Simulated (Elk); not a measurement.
Momentum density of Ga (C2/c)

```
Ga
1.0
     1.38300   -4.02650    0.00000
     1.38300    4.02650    0.00000
    -0.11745    0.00000    3.32993
Ga
2
Direct
  0.86900 0.13100 0.25000
  0.13100 0.86900 0.75000
```

Conventional cell: a = 2.766 Å, b = 8.053 Å, c = 3.332 Å, α = 90.00°, β = 92.02°, γ = 90.00°. Ga (atom 1) has 8 Ga at 2.69 to 2.92 Å as nearest neighbours.

Unless marked otherwise, the numbers come from PBEsol, all-electron APW+lo in Elk 11.2.3 with local patches, scalar-relativistic. k mesh 10×10×8, Fermi-Dirac smearing of 0.027 eV, RKmax 7.5. Cell and positions are as listed in the database, not relaxed. This phase needn't be the one found at ambient conditions.

The momentum density of the 26 electrons in bands (cores left out) is summed up to 8 bohr⁻¹ and integrated over planes: J(p) = ∬ ρ(p) d²p⊥, in electrons a cell per bohr⁻¹, impulse approximation, no correlation correction.

Question: What are the directional profiles (Cartesian directions)?

Answer: 

```json
{"p (bohr⁻¹)": "0.00", "J[x]": "7.471", "J[y]": "7.544", "J[z]": "7.532"}
{"p (bohr⁻¹)": "0.25", "J[x]": "7.169", "J[y]": "7.152", "J[z]": "7.204"}
{"p (bohr⁻¹)": "0.50", "J[x]": "6.084", "J[y]": "6.036", "J[z]": "6.122"}
{"p (bohr⁻¹)": "0.75", "J[x]": "4.366", "J[y]": "4.357", "J[z]": "4.334"}
{"p (bohr⁻¹)": "1.00", "J[x]": "3.025", "J[y]": "3.007", "J[z]": "2.979"}
{"p (bohr⁻¹)": "1.25", "J[x]": "2.850", "J[y]": "2.844", "J[z]": "2.854"}
{"p (bohr⁻¹)": "1.50", "J[x]": "2.673", "J[y]": "2.665", "J[z]": "2.683"}
{"p (bohr⁻¹)": "1.75", "J[x]": "2.470", "J[y]": "2.456", "J[z]": "2.448"}
{"p (bohr⁻¹)": "2.00", "J[x]": "2.203", "J[y]": "2.226", "J[z]": "2.209"}
{"p (bohr⁻¹)": "2.25", "J[x]": "1.964", "J[y]": "1.989", "J[z]": "1.999"}
{"p (bohr⁻¹)": "2.50", "J[x]": "1.763", "J[y]": "1.761", "J[z]": "1.781"}
{"p (bohr⁻¹)": "2.75", "J[x]": "1.565", "J[y]": "1.548", "J[z]": "1.546"}
{"p (bohr⁻¹)": "3.00", "J[x]": "1.370", "J[y]": "1.347", "J[z]": "1.336"}
{"p (bohr⁻¹)": "3.25", "J[x]": "1.162", "J[y]": "1.171", "J[z]": "1.173"}
{"p (bohr⁻¹)": "3.50", "J[x]": "1.001", "J[y]": "1.014", "J[z]": "1.022"}
{"p (bohr⁻¹)": "3.75", "J[x]": "0.869", "J[y]": "0.871", "J[z]": "0.872"}
{"p (bohr⁻¹)": "4.00", "J[x]": "0.749", "J[y]": "0.746", "J[z]": "0.740"}
```

Question: How many electrons have |p| along the first direction under 4 bohr⁻¹?

Answer: Twice the area under J[x] is 22.32 (the cutoff trims the planes, and the coarse grid in p adds an error of a per cent or so) of 26; the rest lies at higher momentum, in the tails that orthogonality to the cores and any tightly bound shells give, or beyond the cutoff.

Known limits: this read-out of Elk was held against a second program or published values on a few crystals only; momentum cutoff trims the tails of tight shells; anisotropy of a metal carries mesh noise.

Cost: the Elk run behind this (2 atoms in its input, one SCF iteration) took 3 min of wall time on one thread of Arm Neoverse V2. The command was `OMP_NUM_THREADS=1 elk`. The host was shared with other jobs.
